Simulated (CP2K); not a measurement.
## Si2Ni under changes of volume

One of the cells (13.166 Å³/atom); the others are scaled copies at fixed shape and fractional positions:

```
CELL_PARAMETERS angstrom
3.82262 0.00000 0.00000
1.91131 3.31049 0.00000
1.91131 1.10350 3.12116
ATOMIC_POSITIONS crystal
Ni 0.00000 0.00000 0.00000
Si 0.75000 0.75000 0.75000
Si 0.25000 0.25000 0.25000
```

| Item | Value |
| --- | --- |
| Program | CP2K 2026.2 |
| Functional | LDA |
| Potentials or basis | GTH_POTENTIALS Ni GTH-PADE-q18, Si GTH-PADE-q4; TZVP-MOLOPT-SR-GTH, TZVP-MOLOPT-PBE-GTH basis |
| Density cutoff | 8163 eV |
| k mesh | 9 × 9 × 9 |
| Occupations | fermi-dirac, width 0.0259 eV |
| Spin | collinear spin, ferromagnetic start |
| Starting moments | [1.0, 0.0, 0.0] μB |

| volume (Å³/atom) | energy over the lowest point (meV/atom) | pressure (GPa) |
| --- | --- | --- |
| 12.376 | ? | ? |
| 12.639 | 0.00 | 1.5 |
| 12.902 | 0.07 | -1.8 |
| 13.166 | 5.45 | -4.8 |
| 13.429 | 15.64 | -7.6 |
| 13.692 | 30.11 | -10.1 |
| 13.956 | 48.55 | -12.3 |

Problem. What does the run at 12.376 Å³/atom give?

Solution. Energy over the lowest point 5.40 meV/atom; pressure 5.1 GPa.

Worked out: A Birch-Murnaghan fit of order 3 (a polynomial in V^(-2/3)) to the other rows has its minimum at 12.77 Å³/atom with B0 = V·E''(V) = 166 GPa and B' = 4.1. It gives 5.84 meV/atom at 12.376 Å³/atom, against the run's 5.40, and -dE/dV = 5.5 GPa, against 5.1.

Energies are extrapolated to zero smearing.

Caveats: the basis of atomic orbitals isn't converged, which shifts pressures, moduli and gaps.

Run times: 7 timed runs behind this (LDA single point; inputs of 3 atoms) took 91 s to 2.2 min of wall time each (median 1.7 min), on one thread of Arm Neoverse V2. Launch command: `OMP_NUM_THREADS=1 cp2k.psmp -i si2ni_eos.inp -o si2ni_eos.out`. The hosts were shared with other jobs.
